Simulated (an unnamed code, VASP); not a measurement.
## LiBH4 in two plane-wave programs

One calculation is typed for both programs; each brings its own data sets. How far apart do they land? The cell is taken from a series of runs on this material, whose earlier steps may have relaxed, scaled, displaced or heated it; both programs get it as it stands.

Calculated with the unnamed code; plane waves, with VASP 6.6.1 beside it; HSE06 with D3(BJ).

## (1) Starting point

The cell holds 12 atoms: 2 Li, 2 B and 8 H. Cell: a = 4.394 Å, b = 4.791 Å, c = 4.629 Å, α = 93.8°, β = 90.0°, γ = 89.9°.

Coordinates:

```cif
data_structure
_symmetry_space_group_name_H-M 'P-1'
_symmetry_Int_Tables_number 2
_cell_length_a 4.3935
_cell_length_b 4.6285
_cell_length_c 4.7909
_cell_angle_alpha 86.215
_cell_angle_beta 89.880
_cell_angle_gamma 89.983
_cell_volume 97.21
loop_
_atom_site_label
_atom_site_type_symbol
_atom_site_symmetry_multiplicity
_atom_site_Wyckoff_symbol
_atom_site_fract_x
_atom_site_fract_y
_atom_site_fract_z
_atom_site_occupancy
Li1 Li 2 i 0.75001 0.73767 0.93041 1
B1 B 2 i 0.24958 0.75471 0.19806 1
H1 H 2 i 0.75052 0.05151 0.64334 1
H2 H 2 i 0.97580 0.39464 0.75349 1
H3 H 2 i 0.74970 0.15485 0.04893 1
H4 H 2 i 0.47431 0.60468 0.24666 1
```

## (2) VASP: single point, HSE06 with D3(BJ)

A single point takes one fixed geometry, so differences don't come from the geometry; what else differs is listed under the comparison.

Lines of VASP's logs that name or quote its potential files are left out.

The run reads the wave functions of an earlier VASP run, which isn't shown here.

The input, INCAR:

```
SYSTEM = LiBH4
PREC = Accurate
ENCUT = 650
EDIFF = 1E-06
NELM = 100
ISMEAR = 0
SIGMA = 0.01
LREAL = .FALSE.
ALGO = Normal
LHFCALC = .TRUE.
AEXX = 0.25
GGA = PE
HFSCREEN = 0.208
IVDW = 12
VDW_S6 = 1
VDW_S8 = 2.31
VDW_A1 = 0.383
VDW_A2 = 5.685
LASPH = .TRUE.
NBANDS = 22
PRECFOCK = Fast
LORBIT = 11
LWAVE = .FALSE.
LCHARG = .FALSE.
KPAR = 8
ISIF = 2
```

The input, POSCAR:

```
LiBH4
1.0
    4.3934957141      0.0049798382      0.0044897236
    0.0047041698      4.7891835909     -0.1282838073
   -0.0058801216     -0.1817493349      4.6249657411
Li B H
2 2 8
Direct
    0.9975871785      0.1804965762      0.0141088035
    0.4975698933      0.3196807956      0.4894558708
    0.4971542572      0.4481506282      0.9970692226
    0.9979982517      0.0520687244      0.5064933676
    0.9981030444      0.8934306382      0.7002699552
    0.2233744032      0.0035807164      0.3571437433
    0.9972826038      0.2990229448      0.5969345788
    0.4978518537      0.2011941280      0.9066403820
    0.2717974217      0.4966395020      0.1464487467
    0.7218856485      0.4967500251      0.1471066906
    0.4970176574      0.6067909379      0.8032944361
    0.7732767867      0.0034883832      0.3564332028
```

The input, KPOINTS:

```
Automatic mesh
0
Gamma
4 4 4
0 0 0
```

The projector-augmented-wave data sets are Li_sv, B and H (PBE family, release 64).

The run is started by

```console
mpirun -np 8 vasp_std
```

Numbers of over 12 decimals in the logs are rounded to 6 here.

Output:

```text
[banner, memory and clock lines left out]
running    8 mpi-ranks, on    1 nodes
 distrk:  each k-point on    1 cores,    8 groups
 distr:  one band on    1 cores,    1 groups

 POSCAR found type information on POSCAR LiB H
 POSCAR found :  3 types and      12 ions
|                                                                             |
|           W    W    AA    RRRRR   N    N  II  N    N   GGGG   !!!           |
|           W    W   A  A   R    R  NN   N  II  NN   N  G    G  !!!           |
|           W    W  A    A  R    R  N N  N  II  N N  N  G       !!!           |
|           W WW W  AAAAAA  RRRRR   N  N N  II  N  N N  G  GGG   !            |
|           WW  WW  A    A  R   R   N   NN  II  N   NN  G    G                |
|           W    W  A    A  R    R  N    N  II  N    N   GGGG   !!!           |
|                                                                             |
|     For optimal performance we recommend to set                             |
|       NCORE = 2 up to number-of-cores-per-socket                            |
|     NCORE specifies how many cores store one orbital (NPAR=cpu/NCORE).      |
|     This setting can greatly improve the performance of VASP for DFT.       |
|     The default, NCORE=1 might be grossly inefficient on modern             |
|     multi-core architectures or massively parallel machines. Do your        |
|     Unfortunately you need to use the default for GW and RPA                |
|     calculations (for HF NCORE is supported but not extensively tested      |
|     yet).                                                                   |
|                                                                             |

 LDA part: xc-table for (Slater+PW92), standard interpolation
 found WAVECAR, reading the header
 POSCAR, INCAR and KPOINTS ok, starting setup
 FFT: planning ... GRIDC
 FFT: planning ... GRID_SOFT
 FFT: planning ... GRID
 reading WAVECAR
 the WAVECAR file was read successfully
 initial charge from wavefunction
 entering main loop
       N       E                     dE             d eps       ncg     rms          rms(c)
DAV:   1    -0.542229900343E+02   -0.54223E+02   -0.34343E-01  1626   0.429E+00    0.380E-01
DAV:   2    -0.542264803221E+02   -0.34903E-02   -0.18014E-02  2292   0.735E-01    0.250E-01
DAV:   3    -0.542261032510E+02    0.37707E-03   -0.13271E-03  2414   0.219E-01    0.142E-01
DAV:   4    -0.542259817885E+02    0.12146E-03   -0.17470E-04  2010   0.726E-02    0.815E-02
DAV:   5    -0.542259498497E+02    0.31939E-04   -0.50944E-05  2438   0.358E-02    0.481E-02
DAV:   6    -0.542259417818E+02    0.80679E-05   -0.10584E-05  2774   0.186E-02    0.287E-02
DAV:   7    -0.542259405087E+02    0.12731E-05   -0.31020E-06  1928   0.104E-02    0.173E-02
DAV:   8    -0.542259407183E+02   -0.20954E-06   -0.10737E-06  1062   0.698E-03
   1 F= -.55147920E+02 E0= -.55147920E+02  d E =-.646321E-22
```

From OUTCAR (step 2):

```text
ion  position               nearest neighbor table
   1  0.998  0.180  0.014-
   2  0.498  0.320  0.489-
   3  0.497  0.448  0.997-  11 1.21   9 1.22  10 1.22   8 1.23
   4  0.998  0.052  0.506-   5 1.21   6 1.22  12 1.22   7 1.23
   5  0.998  0.893  0.700-   4 1.21
   6  0.223  0.004  0.357-   4 1.22
   7  0.997  0.299  0.597-   4 1.23
   8  0.498  0.201  0.907-   3 1.23
   9  0.272  0.497  0.146-   3 1.22
  10  0.722  0.497  0.147-   3 1.22
  11  0.497  0.607  0.803-   3 1.21
  12  0.773  0.003  0.356-   4 1.22

  LATTYP: Found a triclinic cell.
 ALAT       =     4.7909037072
 B/A-ratio  =     0.9661098456
 C/A-ratio  =     0.9170505397
 COS(alpha) =     0.0002937993
 COS(beta)  =     0.0020875807
 COS(gamma) =     0.0660101170

 Subroutine GETGRP returns: Found  1 space group operations
 (whereof  1 operations were pure point group operations)

The static configuration has the point symmetry C_1 .

 Found     36 irreducible k-points:

   k-points           NKPTS =     36   k-points in BZ     NKDIM =     64   number of bands    NBANDS=     22

   dimension x,y,z NGX =    40 NGY =   40 NGZ =   40
   dimension x,y,z NGXF=    80 NGYF=   80 NGZF=   80

   ENCUT  =  650.0 eV  47.77 Ry    6.91 a.u.   9.13  9.96  9.62*2*pi/ulx,y,z

   NELECT =      20.0000    total number of electrons

 k-points in reciprocal lattice and weights: Automatic mesh
   0.00000000  0.00000000  0.00000000       0.016
   0.25000000  0.00000000  0.00000000       0.031
   0.50000000  0.00000000  0.00000000       0.016
   0.00000000  0.25000000 -0.00000000       0.031
   0.25000000  0.25000000  0.00000000       0.031
   0.50000000  0.25000000 -0.00000000       0.031
  -0.25000000  0.25000000 -0.00000000       0.031
   0.00000000  0.50000000 -0.00000000       0.016
   0.25000000  0.50000000  0.00000000       0.031
[...]
0.25000000  0.50000000  0.50000000       0.031
   0.50000000  0.50000000  0.50000000       0.016

  exchange ACFDT corr.  =         0.00000000  see jH, gK, PRB 81, 115126

 average (electrostatic) potential at core
       1 -59.6371       2 -59.6370       3 -27.9773       4 -27.9776       5 -32.0639
       6 -32.3430       7 -32.4555       8 -32.4555       9 -32.3426      10 -32.3434
      11 -32.0637      12 -32.3439

 E-fermi :  -3.7300

 k-point     1 :       0.0000    0.0000    0.0000
  band No.  band energies     occupation
    ...
      6      -5.4677      2.00000
      7      -5.1582      2.00000
      8      -4.8326      2.00000
      9      -4.2925      2.00000
     10      -3.7946      2.00000
     11       4.1382      0.00000
     12       4.7932      0.00000
     13       5.2862      0.00000
     14       6.0290      0.00000
     15       6.8616      0.00000
    ...

 k-point     2 :       0.2500    0.0000    0.0000
  band No.  band energies     occupation
    ...
      6      -5.8021      2.00000
      7      -5.1472      2.00000
      8      -4.5513      2.00000
      9      -4.4367      2.00000
     10      -4.3600      2.00000
     11       4.5337      0.00000
     12       5.1417      0.00000
     13       5.8878      0.00000
     14       6.4439      0.00000
     15       6.5207      0.00000
    ...

 k-point     3 :       0.5000    0.0000    0.0000
  band No.  band energies     occupation
    ...
      6      -5.7510      2.00000
      7      -5.0764      2.00000
      8      -5.0761      2.00000
      9      -4.6000      2.00000
     10      -4.5939      2.00000
     11       5.3923      0.00000
     12       5.3969      0.00000
     13       6.1398      0.00000
     14       6.1413      0.00000
     15       6.6524      0.00000
    ...

 Edisp (eV)   -0.92198

  Total      -0.71210    -0.58324    -0.84325    -0.00509     0.04752     0.00334
  in kB     -11.73619    -9.61243   -13.89776    -0.08391     0.78314     0.05498
  external pressure =      -11.75 kB  Pullay stress =        0.00 kB

  energy-cutoff  :      650.00
  volume of cell :       97.21
      direct lattice vectors                 reciprocal lattice vectors
     4.393495714  0.004979838  0.004489724     0.227609148 -0.000216045  0.000280889
     0.004704170  4.789183591 -0.128283807    -0.000245314  0.209024113  0.008213802
    -0.005880122 -0.181749335  4.624965741    -0.000227758  0.005797963  0.216445373

 POSITION                                       TOTAL-FORCE (eV/Angst)
 -----------------------------------------------------------------------------------
      4.38366      0.86683      0.04658         0.000426     -0.003669     -0.010802
      2.18470      1.44453      2.22494        -0.000073      0.004073      0.010424
      2.18049      1.96753      4.55615        -0.001368     -0.040638     -0.021855
      4.38197      0.16228      2.34032         0.000904      0.041076      0.022443
      4.38525      4.15650      3.12859        -0.000538      0.018676     -0.017690
      0.97931     -0.04665      1.65232         0.000725      0.007954     -0.001732
      4.37945      1.32855      2.72692         0.000354      0.002099      0.004821
      2.18293      0.80125      4.16961         0.000084     -0.002202     -0.004894
      1.19562      2.35323      0.61483        -0.001194     -0.008040      0.001646
      3.17307      2.35589      0.61988         0.001722     -0.008005      0.000383
      2.18178      2.76251      3.63960         0.000721     -0.018940      0.017525
      3.39531     -0.04422      1.65152        -0.001763      0.007617     -0.000268
 -----------------------------------------------------------------------------------
    total drift:                                0.000634     -0.000121     -0.000516

  FREE ENERGIE OF THE ION-ELECTRON SYSTEM (eV)
  ---------------------------------------------------
  free  energy   TOTEN  =       -55.1479204008 eV

  energy  without entropy=      -55.1479204008  energy(sigma->0) =      -55.14792040

 total charge
# of ion       s       p       d       tot
------------------------------------------
    1        2.010   0.043   0.000   2.053
    2        2.010   0.043   0.000   2.053
    3        0.699   1.429   0.000   2.128
    4        0.699   1.429   0.000   2.128
    5        0.616   0.020   0.000   0.635
    6        0.618   0.019   0.000   0.637
    7        0.615   0.019   0.000   0.634
    8        0.615   0.019   0.000   0.634
    9        0.618   0.019   0.000   0.637
   10        0.618   0.019   0.000   0.637
   11        0.616   0.020   0.000   0.635
   12        0.618   0.019   0.000   0.637
--------------------------------------------------
tot         10.349   3.101   0.000  13.450

[... 3 further parts left out ...]
```

The run ends at a pressure of -1.17 GPa, with forces up to 0.047 eV/Å.

[end of part 1 of 2]

[Lines on the potential files, build, host, timing and source positions are cut from VASP's logs without a mark.]

[Logs are printed without paths, hosts, clocks, repeated set-up lines and the standing remarks that a program may print on its own settings, such as how far it seeks lower states.]

[Hosts, paths, dates, database ids (printed as entryN), source tags and the programs' standing remarks are cut or masked in the printed files.]

[VASP runs that did not converge can be left out without a line of their own.]
